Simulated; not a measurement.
The system is RbCl.

```
CELL_PARAMETERS angstrom
3.93597 0.00000 0.00000
0.00000 3.93597 0.00000
0.00000 0.00000 3.93597
ATOMIC_POSITIONS crystal
Rb 0.00000 0.00000 0.00000
Cl 0.50000 0.50000 0.50000
```

Measurements of this composition are mostly on another form, of space group No. 225.

Base run:

- Program: an electronic-structure code
- Functional: revPBE
- Potentials or basis: built-in PAW
- Cutoff: 420 eV (not typed: the program's choice for these potentials)
- k mesh: 7 × 7 × 7
- Occupations: fermi-dirac, width 0.05 eV
- Spin: no spin polarisation

Its results: band gap on the k mesh 5.26 eV, indirect (least direct gap 5.33 eV); pressure 2.4 GPa.

After a change of settings the same cell gave: band gap on the k mesh 5.32 eV, indirect (least direct gap 5.39 eV); pressure 2.8 GPa. Which change was it?
A. functional from revPBE to LDA
B. functional from revPBE to RPBE
C. functional from revPBE to BLYP
D. functional from revPBE to r2SCAN; cutoff from 420 eV (not typed: the program's choice for these potentials) to 500 eV (not typed: the program's choice for these potentials)

B.

Caveats: the PAW data sets come from PBE, with cores solved anew for the run's functional, which leaves a small shift of forces and pressure.

Runs at the PBE level aren't shown here.

Cost: 6 timed runs behind this (inputs of 2 atoms) took 1.3 to 2.8 s of wall time each (median 1.4 s), on 2 threads of Arm Neoverse V2. Of these: LDA band structure, 1.3 s; revPBE band structure, 1.3 s; RPBE band structure, 1.4 s; BLYP band structure, 1.6 s; r2SCAN band structure, 2.8 s. This isn't a like-for-like benchmark. The hosts were shared, so the times are rough. The program was a development build.
